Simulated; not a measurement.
# SnP: how the settings move a relaxation

Question: which choices in the input matter for SnP?

Method: reference: DFT, PBEsol, PAW with the program's default frozen-core files, scalar-relativistic; relaxation of atoms.

3 further runs of the same task are left out: 3 that didn't finish. Runs told in other sessions of the task aren't counted.

## 1. The system as given

Symmetry: I4mm, No. 107, tetragonal system. Conventional cell: a = 3.795 Å, b = 3.795 Å, c = 5.894 Å, α = 90.00°, β = 90.00°, γ = 90.00°. Sn (site symmetry 4mm) is surrounded by 5 P at 2.59 to 2.71 Å. P (site symmetry 4mm) is surrounded by 5 Sn at 2.59 to 2.71 Å.

Coordinates:

```cif
data_structure
_symmetry_space_group_name_H-M 'I4mm'
_symmetry_Int_Tables_number 107
_cell_length_a 3.7947
_cell_length_b 3.7947
_cell_length_c 5.8943
_cell_angle_alpha 90.000
_cell_angle_beta 90.000
_cell_angle_gamma 90.000
_cell_volume 84.88
loop_
_atom_site_label
_atom_site_type_symbol
_atom_site_symmetry_multiplicity
_atom_site_Wyckoff_symbol
_atom_site_fract_x
_atom_site_fract_y
_atom_site_fract_z
_atom_site_occupancy
Sn1 Sn 2 a 0.50000 0.50000 0.49390 1
P1 P 2 a 0.00000 0.00000 0.43410 1
```

## 2. Reference

input.yaml reads:

```yaml
crystal:
  lattice:
    - [-1.89736518834, 1.89736518834, 2.94715866304]
    - [1.89736518834, -1.89736518834, 2.94715866304]
    - [1.89736518834, 1.89736518834, -2.94715866304]
  atoms:
    - { symbol: Sn, position: [-0.006097490722, -0.006097490722, 0.0] }
    - { symbol: P, position: [0.434097490722, 0.434097490722, 0.0] }
kpoints:
  mp_grid: { grid: [14, 14, 14] }
scf:
  occupations: { method: fermi_dirac, width: 0.05 }
hamiltonian:
  xc: pbesol
  pseudopotentials: { kind: paw }
relax:
  f_tol: 0.002
  max_steps: 80
output:
  forces: true
  stress: true
```

The run is started by

```console
$ dft run input.yaml --threads 1 --pin off --max-ram 3072MiB --backend cpu --events-out ev --progress --plain --runs-dir out
```

The main lines of its log:

```text
[...]
Basis set: ecut = 420 eV, 821 PW (Γ), exchange–correlation on 54×54×54 points (8 copies of the dense FFT grid, shifted against one another)
[...]
k-points: 244 of 2744 (time reversal used)
[...]
SCF iter   1: F=—  HF=-6689.937130 eV  |F-HF|=—  |Δ(HF+E_count)|=         —  Δρ=4.47e-3  dr2=1.37e-2  ethr=1.77e-3  ⟨swp⟩=6.4  Hψ=21887  notcnv=0
preconditioner: auto → Kerker (q_TF=auto, 2.386 Å⁻¹)  [metal: Δε(μ)=0.005 eV  Ē_g=18.458 eV  σ=0.050 eV  W_gap=0.02  n_scr=14 (ndim 8)  ℏωp=24.8 eV  f_vac=0.000  D(μ)=0.52/eV (n_scr^D=0)]
SCF iter   2: F=—  HF=-6689.932705 eV  |F-HF|=—  |Δ(HF+E_count)|=   4.42e-3  Δρ=2.58e-3  dr2=4.20e-3  ethr=7.19e-5  ⟨swp⟩=2.0  Hψ=6163  notcnv=0  defer=1
[...]
relax step   1: F+E_penalty+E_count = -6689.93137525 eV  Δ(F+E_penalty+E_count) = +0.000e0 eV  max|allowed force component| = 5.092e-2 eV/Å  Δτ_max = 0.0000 Å  (7 SCF iters, dr2 threshold 1.00e-7 eV, accepted)
[...]
relax step   2: F+E_penalty+E_count = -6689.93164191 eV  Δ(F+E_penalty+E_count) = -2.667e-4 eV  max|allowed force component| = 6.905e-5 eV/Å  Δτ_max = 0.0053 Å  (4 SCF iters, dr2 threshold 1.62e-7 eV, accepted)
[...]
SCF iter   2: F=—  HF=-6689.931642 eV  |F-HF|=—  |Δ(HF+E_count)|=   6.13e-8  Δρ=5.93e-6  dr2=1.68e-8  ethr=1.82e-10  ⟨swp⟩=1.1  Hψ=3439  notcnv=0  defer=7
SCF iter   3: F=-6689.931642 eV  HF=-6689.931642 eV  |F-HF|=4.09e-11  |Δ(HF+E_count)|=   2.41e-9  Δρ=8.67e-7  dr2=4.43e-10  ethr=2.11e-11  ⟨swp⟩=3.3  Hψ=13538  notcnv=0
[...]
relax step   3: F+E_penalty+E_count = -6689.93164192 eV  Δ(F+E_penalty+E_count) = -3.844e-9 eV  max|allowed force component| = 6.214e-5 eV/Å  Δτ_max = 0.0000 Å  (3 SCF iters, accepted)
SCF converged after 3 iterations
Free energy (F): -6689.931642 eV
[...]
E sigma→0 (E₀):  -6689.929475 eV
[...]
Fermi energy:    10.381957 eV
[...]
  P = ⅓ Tr σ = 1.5828 GPa (15.828 kbar)
--- Relaxed structure (3 steps of the walk, 3 accepted, 0 SCFs on fresh bases) ---
[...]
```

Run time: 28 s. Hardware: 1 thread of Arm Neoverse V2, shared host; peak memory 0.46 GiB.

## 3. Variant: lower_state_search standard

input.yaml, as its differences from that of step 2:

```diff
@@ -12,2 +12,3 @@
   occupations: { method: fermi_dirac, width: 0.05 }
+  lower_state_search: standard
 hamiltonian:
@@ -21 +22,5 @@
   stress: true
+  write_density: true
+  write_potential: true
+  elf: true
+  volumetric_format: npy
```

The run is started by

```console
$ dft run input.yaml --threads 1 --pin off --max-ram 3072MiB --backend cpu --events-out ev --progress --plain --runs-dir out
```

Output, shortened:

```text
Warning: output.stress: scf.convergence.dr2_threshold = 4e-9 eV (the default of a walk held to its f_tol) is looser than the 2e-10 eV advised for a printed stress (1e-10 eV for each atom of the cell: 2). What an SCF threshold leaves in a stress goes as its square root, and in the free [...]
Pseudopotentials: kind: paw
Pseudopotential: Sn, paw, valence charge 14, recommended cutoff 420 eV (normal), Sn.paw
Pseudopotential: P, paw, valence charge 5, recommended cutoff 420 eV (normal), P.paw
Functional definition: PBEsol
[...]
Crystal: 2 atoms, lattice volume = 42.439 Å³
Basis set: ecut = 420 eV, 821 PW (Γ), exchange–correlation on 54×54×54 points (8 copies of the dense FFT grid, shifted against one another)
Bands: 14, of which v1, the nominal top of the filled ones, is band 10 counted from 1 (9 counted from 0)
Symmetry: 8 space group operations
Space group: I4mm (ITA 107), of the structure as read, at distance tolerance 3.5e-5 Å
k-points: 244 of 2744 (time reversal used)
[...]
SCF iter   1: F=—  HF=-6689.937130 eV  |F-HF|=—  |Δ(HF+E_count)|=         —  Δρ=4.47e-3  dr2=1.37e-2  ethr=1.77e-3  ⟨swp⟩=6.4  Hψ=21887  notcnv=0
[...]
relax step   1: F+E_penalty+E_count = -6689.93137525 eV  Δ(F+E_penalty+E_count) = +0.000e0 eV  max|allowed force component| = 5.092e-2 eV/Å  Δτ_max = 0.0000 Å  (7 SCF iters, dr2 threshold 1.00e-7 eV, accepted)
[...]
--- The result so far, ahead of a search for a lower minimum behind the relaxation; the run's own can be another ---
--- Relaxed structure (3 steps of the walk, 3 accepted, 0 SCFs on fresh bases) ---
  F+E_penalty+E_count = -6689.93164192 eV   max|allowed force component| = 6.197e-5 eV/Å
  atoms:
    - { symbol: Sn, position: [-0.006996336575672765, -0.006996336575672765, -2.712602057657429e-19] }
    - { symbol: P, position: [0.4349963365756728, 0.4349963365756728, 2.712602057657429e-19] }
--- Search for a lower minimum behind the relaxation: the rows below count on from the relaxation's ---
[...]
SCF iter   7: F=-6689.931642 eV  HF=-6689.931642 eV  |F-HF|=8.24e-9  |Δ(HF+E_count)|=   5.05e-8  Δρ=4.84e-6  dr2=1.04e-8  ethr=5.26e-10  ⟨swp⟩=3.0  Hψ=7642  notcnv=0
[...]
SCF converged after 3 iterations
Free energy (F): -6689.931642 eV
[...]
E sigma→0 (E₀):  -6689.929475 eV
Entropy (-TS):   -0.004335 eV (-2.167 meV/atom)
Fermi energy:    10.381957 eV
[...]
--- Forces (eV/Å), atoms counted from 1 ---
  atom   1  Sn     0.00000000    -0.00000000    -0.00006032
  atom   2  P     -0.00000000     0.00000000     0.00006363
[...]
--- Stress (GPa, compression-positive) ---
        1.875682      -0.000000       0.000000
       -0.000000       1.875682      -0.000000
        0.000000      -0.000000       0.997124
  P = ⅓ Tr σ = 1.5828 GPa (15.828 kbar)
--- Band table (eV; the first three rows and the last of 244) ---
[...]
--- Relaxed structure (3 steps of the walk, 3 accepted, 0 SCFs on fresh bases) ---
  F+E_penalty+E_count = -6689.93164192 eV   max|allowed force component| = 6.197e-5 eV/Å
  atoms:
    - { symbol: Sn, position: [-0.006996336575672765, -0.006996336575672765, -2.712602057657429e-19] }
    - { symbol: P, position: [0.4349963365756728, 0.4349963365756728, 2.712602057657429e-19] }
```

It took 47 s on 1 thread of Arm Neoverse V2, shared host; peak memory 0.47 GiB.

The changed input (search for lower states) leaves the energy the same to the digits printed.

## 4. Comparison

| run | ending | energy change | pressure (GPa) | gap (eV) | force (eV/Å) | cycles | time |
| --- | --- | --- | --- | --- | --- | --- | --- |
| reference | converged | 0 | 1.6 | 0.00 | 0.00 | 14 | 28 s |
| 1: lower_state_search standard | converged | 0.0 meV/atom | 1.6 | 0.00 | 0.00 | 21 | 47 s |

Times don't compare one to one where runs were asked for different outputs or read a saved state (see the inputs); cycles may leave out searches for a lower state.

What this shows: The changed input (search for lower states) leaves the energy the same to the digits printed. 
